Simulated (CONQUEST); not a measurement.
Os under changes of volume

One of the cells (15.010 Å³/atom); the others are scaled copies at fixed shape and fractional positions:

```
CELL_PARAMETERS angstrom
2.76886 0.00000 0.00000
0.00000 2.76886 0.00000
0.00000 0.00000 3.91576
ATOMIC_POSITIONS crystal
Os 0.00000 0.00000 0.00000
Os 0.50000 0.50000 0.50000
```

This isn't the form of Os at room conditions, which is hcp.

| Item | Value |
| --- | --- |
| Program | CONQUEST 1.3 |
| Functional | PBE |
| Potentials or basis | PseudoDojo NC PBE, DZP, grid of 32 × 32 × 40 points |
| k mesh | 10 × 10 × 7 |
| Occupations | fermi-dirac, width 0.05 eV |
| Spin | no spin polarisation |

```csv
volume (Å³/atom),energy over the lowest point (meV/atom),pressure (GPa)
13.833,30.09,21.5
14.127,0.00,11.5
15.010,?,?
15.305,34.37,-18.3
15.599,73.25,-23.6
```

Task: What does the run at 15.010 Å³/atom give?

Result: Energy over the lowest point 6.27 meV/atom; pressure -11.8 GPa.

Worked out: A Birch-Murnaghan fit of order 2 (a polynomial in V^(-2/3)) to the other rows has its minimum at 14.52 Å³/atom with B0 = V·E''(V) = 392 GPa. It gives 5.64 meV/atom at 15.010 Å³/atom, against the run's 6.27, and -dE/dV = -12.2 GPa, against -11.8.

Energies are extrapolated to zero smearing.

Caveats: the basis of atomic orbitals isn't converged, which shifts pressures, moduli and gaps; the run breaks the cell's symmetry a little (some runs).

Cost: 5 timed runs behind this (PBE equation of state) needed 56 to 79 s of wall time each (median 56 s), on one thread of AMD EPYC 9R14 (Zen 4). Launch command: `OMP_NUM_THREADS=1 Conquest`. The hosts were shared, so the times are rough.
